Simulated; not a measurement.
An 8-atom cell of PbO started from a crystallographic database, relaxed with r2SCAN+rVV10. The symmetry is Pbcm (No. 57, orthorhombic); a = 5.931 Å, b = 5.501 Å, c = 4.708 Å in the conventional setting, 19.20 Å³ an atom. Pb has 4 O at 2.23–2.46 Å; O has 4 Pb at 2.23–2.46 Å.

3 runs of the program on this cell differ in the functional (and in the settings that go with it). Levels are in eV from each run's valence top; v1 is the last filled band, c1 the first empty one.

Run A, mean stress +1.4 GPa (compression positive):
```
point     v4     v3     v2     v1     c1     c2
    Γ  -3.10  -1.48  -0.63  -0.07  10.33  11.30
    X  -3.13  -1.22  -0.34  -0.32  10.00  10.04
    S  -1.10  -1.10  -0.63  -0.63  10.63  10.63
```

Run B, mean stress +0.7 GPa (compression positive):
```
point     v4     v3     v2     v1    c1    c2
    Γ  -1.65  -1.32  -0.41   0.00  4.99  5.59
    X  -1.70  -0.66  -0.57  -0.07  4.46  4.76
    S  -0.69  -0.69  -0.59  -0.59  4.88  4.88
```

Run C, mean stress +0.8 GPa (compression positive):
```
point     v4     v3     v2     v1    c1    c2
    Γ  -1.62  -1.31  -0.40   0.00  4.28  4.88
    X  -1.66  -0.64  -0.58  -0.07  3.76  4.06
    S  -0.68  -0.68  -0.59  -0.59  4.18  4.18
```

Task: Match the runs to HSE06, PBE0, Hartree-Fock.

Result: A is Hartree-Fock, B is PBE0, C is HSE06. In order of the gap: HSE06 2.95, PBE0 3.61, Hartree-Fock 8.93 eV.

No spin polarisation and no zero-point or thermal motion.

Spin-orbit coupling is left out; in compounds of Pb, Bi, Tl or Hg it can lower a gap by up to about 1 eV, split its edges or invert the bands.

The program warns that its thresholds are loose for a hybrid's stress.

The meshes of the hybrids are coarse, so their gaps aren't converged to the digits shown.

Cost: 6 timed runs behind this (inputs of 8 atoms) took 8.1 s to 3 min of wall time each (median 1.9 min), on 4 threads of Arm Neoverse V2. Among them: PBE band structure, 8.1 s; r2SCAN+rVV10 relaxation, 71 s; HSE06 single point, 2.6 min; PBE0 single point, 2.6 min. Launch command: `dft run input.yaml --threads 4 --pin off --max-ram 7372MiB --backend cpu --events-out ev --progress --plain --runs-dir out`. Each time covers all that its run computed. The hosts were shared with other jobs. The program was a development build.
